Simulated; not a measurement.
SnP: course of a relaxation

Theory: DFT PBE, scalar-relativistic, plane waves, PAW. Run with 420 eV cutoff, 16×16×16 k-mesh, Gaussian smearing of 0.10 eV, no spin polarisation.

What was changed: relaxed at 60 GPa.

A cell with an odd number of electrons and no spin polarisation is a metal by construction and may be lower with spin.

Other phases may be more stable at this pressure.

Input:

```yaml
crystal:
  lattice:
    - [-1.7798507421, 1.7798507421, 2.5170890585]
    - [1.7798507421, -1.7798507421, 2.5170890585]
    - [1.7798507421, 1.7798507421, -2.5170890585]
  atoms:
    - { symbol: Sn, position: [-0.036, -0.036, 0.0] }
    - { symbol: P, position: [0.464, 0.464, 0.0] }
basis:
  ecutwfc: 420
kpoints:
  mp_grid: { grid: [16, 16, 16] }
hamiltonian:
  xc: pbe
scf:
  occupations: { method: gaussian, width: 0.1 }
output:
  forces: true
  stress: true
  eigenvalues: true
relax:
  adjacent_minimum: "off"
  f_tol: 0.008
  max_steps: 50
  cell: { stress_tol: 0.08, p_target: 60.0 }
```

F is the free energy. Steps run on the plane waves of an earlier cell, but the last one, and at times one on the way, on a freshly chosen basis, so a repeated geometry can differ a little in energy. The relaxation lowers the enthalpy F + PV at the target pressure, so F itself can rise.

At step 2 F + PV rises: a step can overshoot before the optimiser corrects it.

Steps:

```tsv
step	F − F(1) (eV)	largest force component (eV/Å)	V (Å³/atom)	P (GPa)
1	0.0000	0.000	15.948	48.54
2	1.0252	0.000	14.608	76.06
3	0.3929	0.000	15.361	59.28
4	0.4210	0.000	15.323	60.04
5	0.4219	0.000	15.323	60.03
```

Relaxed structure:

```
CELL_PARAMETERS angstrom
-1.75630 1.75630 2.48379
1.75630 -1.75630 2.48379
1.75630 1.75630 -2.48379
ATOMIC_POSITIONS crystal
Sn 0.96400 0.96400 0.00000
P 0.46400 0.46400 0.00000
```

The structure is cubic, space group Fm-3m (No. 225). Conventional cell: a = 4.968 Å, b = 4.968 Å, c = 4.968 Å, α = 90.00°, β = 90.00°, γ = 90.00°. Sn (site symmetry m-3m) is surrounded by 6 P at 2.48 Å. Around P (site symmetry m-3m) lie 6 Sn at 2.48 Å.

The run converged. The run took about 15 core-seconds.